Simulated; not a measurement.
An input for the program (AgI):

input.yaml

```yaml
crystal:
  lattice:
    - [0.0, 2.9999502345, 2.9999502345]
    - [2.9999502345, 0.0, 2.9999502345]
    - [2.9999502345, 2.9999502345, 0.0]
  atoms:
    - { symbol: I, position: [0.5, 0.5, 0.5] }
    - { symbol: Ag, position: [0.0, 0.0, 0.0] }
kpoints:
  mp_grid: { grid: [8, 8, 8] }
  band_path:
    path:
      - [0.0, 0.0, 0.0]
      - [0.5, 0.0, 0.5]
      - [0.5, 0.25, 0.75]
      - [0.375, 0.375, 0.75]
      - [0.0, 0.0, 0.0]
      - [0.5, 0.5, 0.5]
      - [0.625, 0.25, 0.625]
      - [0.5, 0.25, 0.75]
    npoints: 6
scf:
  occupations: { method: fixed }
  max_iter: 100
hamiltonian:
  xc: r2scan
  dispersion: d3bjatm
  pseudopotentials: { kind: all_electron, lapw: { basis_error: 0.001 } }
  hubbard: { sites: [{ species: Ag, l: f, u_eff: 30.0 }] }
output:
  forces: true
  stress: true
  eigenvalues: true
  hubbard: {}
```

Potentials or basis: all-electron LAPW, scalar-relativistic.

The run is started by

```bash
$ dft run input.yaml --threads 1 --pin off --max-ram 2560MiB --backend cpu --events-out ev --progress --plain --runs-dir out
```

Q: What does the program do with it?

A: The run stopped without a result. It printed:

Output:

```text
Error: invalid value for `hamiltonian.pseudopotentials.projection_atoms`: `1s2 2s2 2p6 3s2 3p6 3d10 4s2 4p6 4d10 4f0 5s1` of Ag: PBE doesn't bind the shell 4f of the free atom, whose level lies at +1.09 eV. Type another configuration
```

Time and hardware: a run of the calculation behind this (2 atoms in its input) lasted 0.27 s of wall time on one thread of Intel Xeon 6975P-C (Granite Rapids), with a peak memory of 0.074 GiB. The host was shared, and the program was a development build.
